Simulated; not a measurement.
# PIr2: properties at the relaxed cell

An exercise on one series of results from a longer session: the logs are not shown, and one member is left open.

Method: DFT PBEsol, scalar-relativistic, plane waves, PAW.

1 further run of the same task is left out (set aside as unsound or not needed).

### Starting point

The structure is cubic, space group Fm-3m (No. 225). The conventional cell has a = 5.533 Å, b = 5.533 Å, c = 5.533 Å, α = 90.00°, β = 90.00°, γ = 90.00°. P (site symmetry m-3m) has 8 Ir at 2.40 Å in its first shell of neighbours. Ir (site symmetry -43m) is surrounded by 4 P at 2.40 Å.

Coordinates:

```
P Ir
1.0
     0.00000    2.76634    2.76634
     2.76634    0.00000    2.76634
     2.76634    2.76634    0.00000
P Ir
1 2
Cartesian
  0.0000 0.0000 0.0000
  1.3832 1.3832 1.3832
  4.1495 4.1495 4.1495
```

This cell was relaxed beforehand with the same method: volume 14.11 Å³/atom, gap on the mesh none (metal).

The first run:

Contents of input.yaml:

```yaml
crystal:
  lattice:
    - [0.0, 2.7663420374, 2.7663420374]
    - [2.7663420374, 0.0, 2.7663420374]
    - [2.7663420374, 2.7663420374, 0.0]
  atoms:
    - { symbol: P, position: [0.0, 0.0, 0.0] }
    - { symbol: Ir, position: [0.25, 0.25, 0.25] }
    - { symbol: Ir, position: [0.75, 0.75, 0.75] }
basis:
  ecutwfc: 420
kpoints:
  mp_grid: { grid: [14, 14, 14] }
  band_path:
    path:
      - [[0.0, 0.0, 0.0], [0.5, 0.0, 0.5], [0.625, 0.25, 0.625]]
      - [[0.375, 0.375, 0.75], [0.0, 0.0, 0.0], [0.5, 0.5, 0.5], [0.5, 0.25, 0.75], [0.5, 0.0, 0.5]]
    npoints: 14
hamiltonian:
  xc: pbesol
scf:
  occupations: { method: gaussian, width: 0.1 }
  n_extra_bands: 7
output:
  forces: true
  stress: true
  eigenvalues: true
  populations: true
  dos: { projected: true, de: 0.02, nscf_kmesh: { grid: [21, 21, 21] } }
  bader: true
  write_density: true
  write_potential: true
  elf: true
  volumetric_format: npy
```

Launch:

```bash
dft run input.yaml --threads 1 --pin off --max-ram 2560MiB --backend cpu --events-out ev --progress --plain --runs-dir out
```

Steps of the session up to this table: Electronic structure at the relaxed geometry; The cell as listed, for comparison; The cell scaled to 0.97 of its volume; The cell scaled to 1.03 of its volume; Point at V/V0 = 0.94; The cell scaled to 1.06 of its volume; Point at V/V0 = 0.91; The cell scaled to 1.10 of its volume; The cell scaled to 0.88 of its volume.

One table of the session follows, with a row left open; its other results are not shown here.

It belongs to the step «Equation of state». 

| volume (Å³/atom) | energy above the lowest point (meV/atom) | pressure (GPa) |
| --- | --- | --- |
| 12.420 | 248.2 | 53.16 |
| 12.843 | 130.8 | 36.18 |
| 13.266 | 54.6 | 21.95 |
| 13.690 | 12.8 | 10.01 |
| 14.113 | 0.0 | 0.00 |
| 14.537 | 11.4 | -8.39 |
| 14.960 | ? | ? |
| 15.525 | 111.4 | -22.96 |

Estimate the missing values for volume (Å³/atom) = 14.960.

Worked estimate for «energy above the lowest point (meV/atom)». A straight line through the neighbours (14.537, 11.4) and (15.525, 111.4) gives 11.4 + (111.4 − 11.4) × (14.960 − 14.537) / (15.525 − 14.537) = 54.2; a parabola fitted to 3 rows on both sides gives 41.6.

The run gave: energy above the lowest point (meV/atom): 43.2; pressure (GPa): -15.40. In «energy above the lowest point (meV/atom)» the line misses by +11.0 and the parabola by -1.6.

Timing: 8 of the runs behind this (PBEsol single point; inputs of 3 atoms) took 4.6 to 38 s of wall time each (median 5.5 s), on one thread of Arm Neoverse V2. The hosts were shared, and the program was a development build.
